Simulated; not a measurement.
## What settings do to one calculation: Te started on a S site in 1T monolayer SiS2, 12 atoms, charge 0

unnamed code (PAW, plane waves), atoms fixed. The base input:

```yaml
crystal:
  lattice:
    - [6.528570, 0.000000, 0.000000]
    - [-3.264284, 5.653906, 0.000000]
    - [0.000000, 0.000000, 18.000000]
  atoms:
    - { symbol: Si, position: [0.018543, 0.009439, 0.497880] }
    - { symbol: Si, position: [0.996642, 0.492799, 0.501490] }
    - { symbol: Si, position: [0.499988, 0.989518, 0.501629] }
    - { symbol: Si, position: [0.515659, 0.512532, 0.502808] }
    - { symbol: Te, position: [0.160654, 0.344935, 0.567161] }
    - { symbol: S, position: [0.157375, 0.808096, 0.578583] }
    - { symbol: S, position: [0.654140, 0.321637, 0.581898] }
    - { symbol: S, position: [0.655820, 0.812743, 0.580672] }
    - { symbol: S, position: [0.317552, 0.172786, 0.414727] }
    - { symbol: S, position: [0.321560, 0.666509, 0.425484] }
    - { symbol: S, position: [0.842379, 0.167062, 0.419754] }
    - { symbol: S, position: [0.818404, 0.695086, 0.433747] }
kpoints:
  mp_grid: { grid: [2, 2, 1] }
hamiltonian:
  xc: pbesol
scf:
  occupations: { method: fermi_dirac, width: 0.01 }
output:
  forces: true
  eigenvalues: true
  stress: true
  populations: true
```

Command:

```sh
dft run in.yaml --threads 7 --pin off --max-ram 13300MiB --runs-dir r --events-out ev --progress --plain
```

It converged in 8 iterations and 1.8 s of wall time on 7 threads of a Neoverse-V2 processor, on a host shared with other runs; peak host memory 1.3 GiB; largest force component 9.65 eV/Å, pressure 3.17 GPa. The cutoff was the default, 420 eV. The base isn't a converged reference: it has few k points, and its atoms are unrelaxed, some of them close together. Each run below changes the keys shown and caps the iterations.

```
run                                                                                 changed         ending  iterations  free energy less the base (meV per atom)  rms change of forces (eV/Å)  change of pressure (GPa)  wall time (s, shared host)
  1                          dispersion d4, max_iter 50, k points a 1×1×2 mesh centred on Γ      converged          10                                other zero                        1.241                      2.06                     1.2 CPU
  2                                            dispersion d4, occupations cold, max_iter 60      converged           8                                other zero                        0.030                     -0.34                     1.4 CPU
  3                                                    initial_magnetization 2, max_iter 80      converged          16                                       0.0                        0.000                      0.00                     4.1 CPU
  4                    width 0.2 eV, dispersion rvv10, initial_magnetization 4, max_iter 90        refused           –                                         –                            –                         –                           –
  5                                            ecutrho_ratio 1, max_iter 80, total_charge 1      converged          23                                other zero                        0.556                      0.08                     2.2 CPU
  6  accuracy low (cutoff and grids as in the base), xc pbe0, occupations cold, max_iter 80      converged          21                                other zero                        0.308                     -0.09                      46 CPU
  7                          xc_grid 1 (2 is the default), dr2_threshold 0.01, max_iter 100      converged           6                                       0.0                        0.001                      0.00                     1.7 CPU
  8                                 mixing beta 0.6, mixing algorithm broyden, max_iter 100      converged           8                                       0.0                        0.000                      0.00                     1.8 CPU
  9                                                         max_iter 2, dr2_threshold 1e-05  not converged           –                                         –                            –                         –                           –
 10                                                             dispersion d3bj, max_iter 2  not converged           –                                         –                            –                         –                           –
```

«Other zero»: another functional, charge or dispersion term moves the zero of energy, so the difference says nothing of accuracy.

Runs with exact exchange count the iterations of all their loops.

Problem. Which changes leave the result alone, and which of the same physical model moves the forces most?

Solution. The forces move by under 0.002 eV/Å in runs 3, 7, 8. Among the runs with the same functional, charge and dispersion term, none moves them by over 0.01 eV/Å.

Problem. Why did some runs give no result?

Solution. - run 4: inconsistent input (hamiltonian.dispersion, hamiltonian.xc): `dispersion: rvv10` has no transferable b for PBE exchange — Sabatini et al. (2013) fitted b=6.3 to rPW86, and the PBE refits of Peng & Perdew (2017) are task-dependent (b=6.6 S22 / b=10.0 layered). …
- run 9: did not converge after 2 iterations: dr2 = 1.30e-2 (threshold 1.00e-5), under the density mixer `msr1`, which `scf.mixing.algorithm: auto` chose by the deck's other keys (type `scf.mixing.algorithm: msr1` to keep it);
- run 10: did not converge after 2 iterations: dr2 = 1.30e-2 (threshold 1.00e-7), under the density mixer `msr1`, which `scf.mixing.algorithm: auto` chose by the deck's other keys (type `scf.mixing.algorithm: msr1` to keep it);
